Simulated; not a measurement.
**Defects and dopants in ZrO2**

Calculated with a plane-wave PAW code (scalar-relativistic, PAW set soft_2), not measured. The host crystal, relaxed (Kohn–Sham gap 3.59 eV):

```yaml
crystal:
  lattice:
    - [5.12821, 0.00000, -0.00738]
    - [0.00000, 5.21126, 0.00000]
    - [-0.87702, 0.00000, 5.22234]
  atoms:
    - { symbol: Zr, position: [0.72281, 0.95676, 0.79061] }
    - { symbol: Zr, position: [0.72281, 0.54324, 0.29061] }
    - { symbol: Zr, position: [0.27719, 0.45676, 0.70939] }
    - { symbol: Zr, position: [0.27719, 0.04324, 0.20939] }
    - { symbol: O, position: [0.07003, 0.16343, 0.84125] }
    - { symbol: O, position: [0.07003, 0.33657, 0.34125] }
    - { symbol: O, position: [0.55139, 0.25773, 0.02034] }
    - { symbol: O, position: [0.44861, 0.75773, 0.47966] }
    - { symbol: O, position: [0.55139, 0.24227, 0.52034] }
    - { symbol: O, position: [0.44861, 0.74227, 0.97966] }
    - { symbol: O, position: [0.92997, 0.66343, 0.65875] }
    - { symbol: O, position: [0.92997, 0.83657, 0.15875] }
```

Atoms are relaxed in small periodic supercells at the host's cell. Formation energies are those of the neutral defect, with atoms from and to the elements' standard states and no corrections; they are left out where an element with a U changes, an open 4f shell is known to end too high at times, atoms moved far or the cell holds a carrier in a band. Distances are those to the atoms of the nearest element, out to 1.25 times the shortest (mean and range); atoms of other elements can lie among them. They are left out where the atom moved off its site or the cell is too small to hold the shell. Moments under 0.05 μB aren't shown.

| defect | method | host atoms | formation energy (eV) | moment on the added atom (μB) | nearest element, host → defect (Å) | notes |
| --- | --- | --- | --- | --- | --- | --- |
| Ta on a Zr site | PBEsol | 24 | – | 0.18 | 7 O: 2.15 (2.05 to 2.25) → 2.09 (1.99 to 2.20) | c |
| O vacancy | PBEsol | 24 | ? | – | ? | b |
| Zr vacancy | PBEsol | 24 | – | – | 7 O: 2.15 (2.05 to 2.25) → 2.39 (2.21 to 2.76) | a c |

Notes: a, atoms moved by 0.8 Å or more, so the name tells the start and not the end, and no energy is given; b, the moment set at the start was not kept; c, the neutral cell holds a carrier in a band of the host.

Fill in the withheld row.

formation energy (eV): 6.24; nearest element, host → defect (Å): 3 Zr: 2.09 (2.05 to 2.15) → 2.09 (2.04 to 2.17).

Caveats: one start alone; small cells.

Timing: 20 of the runs behind this took 1.1 s to 2.9 min of wall time each (median 24 s), on 8 threads of various Arm Neoverse and Intel Xeon processors. For example: PBEsol single point (3 runs, 24 atoms), 1.1 to 2.5 s each; PBEsol cell relaxation (3 runs, 12 atoms), 11 to 36 s each; PBEsol relaxation (8 runs, 23 to 24 atoms), 15 s to 2.7 min each; PBEsol phonon run (3 runs), 47 s to 2.9 min each. Launch command: `dft run input.yaml --threads 8 --pin off --max-ram 16384MiB --backend cpu --events-out ev --progress --plain --runs-dir out`. This isn't a like-for-like benchmark. The machines were shared with other jobs. The program was a development build.
